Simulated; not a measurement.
# Calculated 17O NMR of the central transition for SiO₂

Cell: a computed structure from the Materials Project (it need not be an observed phase), atoms as given.

Space group P3_121 (No. 152); a = 4.9150, c = 5.4313 Å, γ = 120.00°.

| site | Wyckoff | site symmetry | x | y | z |
| --- | --- | --- | --- | --- | --- |
| Si | 3a | .2. | 0.5311 | 0.5311 | 0.0000 |
| O | 6c | 1 | 0.2692 | 0.4134 | 0.7849 |

One atom of each set is listed.

All values are calculated (DFT, r2SCAN, plane waves and PAW, scalar-relativistic, 500 eV cutoff, Γ-centred 6×6×5 k-points, Fermi–Dirac smearing 0.01 eV), not measured.

17O has I = 5/2 and Q = -25.58 mb (Pyykkö 2018); at 23.5 T its Larmor frequency is ν₀ = 135.7 MHz. Only the quadrupole interaction is simulated: positions count from each site's isotropic chemical shift, and J coupling is left out, as are shift anisotropy and dipolar coupling, which fast spinning averages.

Simulated pattern of one O site (fast magic-angle spinning, Gaussian broadening 0.07 kHz):

offset (kHz), height and a bar:
```
   -3.668          0 
   -3.514          4 #
   -3.361          7 ##
   -3.208          7 ##
   -3.054          8 ##
   -2.901          8 ##
   -2.748          8 ###
   -2.594          9 ###
   -2.441         20 ######
   -2.288         49 ###############
   -2.134         74 ######################
   -1.981         82 #########################
   -1.828         60 ##################
   -1.674         55 ################
   -1.521         53 ################
   -1.368         53 ################
   -1.214         55 ################
   -1.061         59 ##################
   -0.908         70 #####################
   -0.754        100 ##############################
   -0.601         79 ########################
   -0.448         62 ###################
   -0.294         20 ######
   -0.141          0
```

Task: Which |C_Q| and η does the pattern imply?

Result: The pattern spans 3.21 kHz before broadening and its centre of gravity is at -1.42 kHz, which fixes P_Q; the places of the horns and steps fix η. That gives P_Q = 5.67 MHz, |C_Q| = 5.63 MHz and η = 0.20. The sign of C_Q can't be read from the pattern.

At O V_zz runs parallel to the line that joins its two neighbours (within 1°).

Timing: the run behind this (9 atoms in its input) took 37 s of wall time on one thread of Arm Neoverse V1, with a peak memory of 0.54 GiB. The command was `dft run input.yaml --threads 1 --pin off --max-ram 3072MiB --backend cpu --events-out ev --progress --plain --runs-dir out`. The host was shared, and the program was a development build.
